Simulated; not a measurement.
Runs of the program on NbTe2. It takes space group P-3m1 (No. 164, trigonal). The conventional cell has a = 3.720 Å, b = 3.720 Å, c = 7.148 Å, α = 90.00°, β = 90.00°, γ = 120.00°. Te (site symmetry 3m) has 3 Nb at 2.81 Å as nearest neighbours. Around Nb (site symmetry -3m) lie 6 Te at 2.81 Å. Measurements of this composition are mostly on another form, of space group No. 12.

```tsv
task	level	cell	k mesh	points for each segment of the path	mesh quality	gap on the mesh (eV)	pressure (GPa)	relaxed volume (Å³/atom)	largest force (eV/Å)
single point	PBE0	as given	6 × 6 × 4	-	not flagged	none	-2.6	-	0.32
relaxation of cell and atoms	HSE06	relaxed	6 × 6 × 2	-	coarse	none	0.0	28.23	-
band structure	HSE06	as given	6 × 6 × 4	4	not flagged	none	(b)	-	0.30
relaxation of cell and atoms	PBE0	relaxed	6 × 6 × 2	-	coarse	none	0.0	(a)	-
```

Alike in all rows: potentials or basis built-in PAW; no spin polarisation; cutoff (eV) 420; smearing fermi-dirac 0.05 eV.

Problem. Fill in the values left out.

Solution. (a) 28.29; (b) -2.5.

Caveats: some runs use coarse meshes; this functional lacks dispersion, which binds the layers, so the pressure and a relaxed spacing across them are unreliable; the PAW data sets come from PBE, with cores solved anew for the run's functional, which leaves a small shift of forces and pressure; the thresholds are loose for stress (some runs); the plane-wave basis is chosen anew once the cell has moved, so the energies of steps on either side of that aren't comparable (some runs); spin-orbit coupling is left out, which moves the levels of the heavy elements (some runs).

A k mesh can miss the band edges, and the runs leave out spin-orbit coupling on Nb, Te.

A gap of «none» marks a metal or a gap under the smearing width.

Wall time of the runs with 3 atoms in the input: PBE0 single point, 29 s; HSE06 band structure, 86 s; PBE0 cell relaxation, 91 s; HSE06 cell relaxation, 1.8 min. They ran on one NVIDIA H100 GPU, with 2 threads of AMD EPYC 7R13 (Zen 3). This isn't a like-for-like benchmark. The hosts were shared, and the program was a development build.
